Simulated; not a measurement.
# RuAs (Pnma): equation of state

The task here is to estimate one member of a computed series from the others.

Method: DFT PBE, scalar-relativistic, plane waves, PAW.

These runs use a low cutoff (300 eV) and a coarse mesh on purpose, to show what cheap settings give: their numbers aren't properties of the material.

## Starting point

The structure is orthorhombic, space group Pnma (No. 62). The conventional cell has a = 5.762 Å, b = 3.352 Å, c = 6.432 Å, α = 90.00°, β = 90.00°, γ = 90.00°. Around As (site symmetry m) lie 6 Ru at 2.46 to 2.62 Å. Ru (site symmetry m) is surrounded by 6 As at 2.46 to 2.62 Å.

As a file:

```
CELL_PARAMETERS angstrom
5.76166 0.00000 0.00000
0.00000 3.35218 0.00000
0.00000 0.00000 6.43245
ATOMIC_POSITIONS crystal
As 0.69681 0.25000 0.06948
As 0.30319 0.75000 0.93052
As 0.19681 0.25000 0.43052
As 0.80319 0.75000 0.56948
Ru 0.49633 0.25000 0.70315
Ru 0.50367 0.75000 0.29685
Ru 0.99633 0.25000 0.79685
Ru 0.00367 0.75000 0.20315
```

This cell comes from an earlier session at PBE: 15.530 Å³/atom at -0.01 GPa, on a 4×6×4 mesh.

Volume factors to run: 0.980, 1.020, 0.960, 1.040.

The first run:

Contents of input.yaml:

```yaml
crystal:
  lattice:
    - [5.722991412, 0.0, 0.0]
    - [0.0, 3.3296789967, 0.0]
    - [0.0, 0.0, 6.3892804397]
  atoms:
    - { symbol: As, position: [0.6968071378, 0.25, 0.0694790669] }
    - { symbol: As, position: [0.3031928906, 0.75, 0.9305209584] }
    - { symbol: As, position: [0.1968071378, 0.25, 0.4305209331] }
    - { symbol: As, position: [0.8031928906, 0.75, 0.5694790416] }
    - { symbol: Ru, position: [0.4963339414, 0.25, 0.7031463852], spin: 0.27 }
    - { symbol: Ru, position: [0.5036660303, 0.75, 0.2968536454], spin: -0.27 }
    - { symbol: Ru, position: [0.9963339414, 0.25, 0.7968536148], spin: 0.27 }
    - { symbol: Ru, position: [0.0036660303, 0.75, 0.2031463546], spin: -0.27 }
basis:
  ecutwfc: 300
  ecutrho_ratio: 4
kpoints:
  mp_grid: { grid: [4, 6, 4] }
hamiltonian:
  xc: pbe
scf:
  occupations: { method: gaussian, width: 0.05 }
output:
  forces: true
  stress: true
  eigenvalues: true
  populations: true
magnetization:
  spin_polarized: true
relax:
  f_tol: 0.01
  max_steps: 40
  cell: { stress_tol: 0.1, fix: [volume] }
```

Launch:

```
> dft run input.yaml --threads 2 --pin off --max-ram 5120MiB --backend cpu --events-out ev --progress --plain --runs-dir out
```

Steps of the session up to this table: Scaling the volume by 0.980; Volume × 1.020; At 0.960 of the relaxed volume; Volume × 1.040.

One table of the session follows, with a row left open; its other results are not shown here.

It belongs to the step «Energy and pressure against volume». 

```
volume (Å³/atom)  energy (meV/atom)  pressure (GPa)  moment of atom 5 (μB)
          14.908              13.88            7.67                   0.23
          15.219               4.04            3.55                   0.24
          15.530               0.00           -0.01                   0.24
          15.840                  ?               ?                      ?
          16.151              13.00           -6.08                   0.26
```

Q: Estimate the row for volume (Å³/atom) = 15.840 from the others.

Worked estimate for «energy (meV/atom)». A straight line through the neighbours (15.530, 0.00) and (16.151, 13.00) gives 0.00 + (13.00 − 0.00) × (15.840 − 15.530) / (16.151 − 15.530) = 6.49; a parabola fitted to 3 rows on both sides gives 2.98.

**Answer.** energy (meV/atom): 3.58; pressure (GPa): -3.19; moment of atom 5 (μB): 0.25. In «energy (meV/atom)» the line misses by +2.91 and the parabola by -0.60.

To keep in mind: Warnings in the runs' records: cutoff below recommended.

Cost: 5 of the runs behind this (inputs of 8 atoms) took 3.9 to 5.8 min of wall time each (median 4.9 min), on 2 threads of Arm Neoverse V1. The hosts were shared, and the program was a development build.
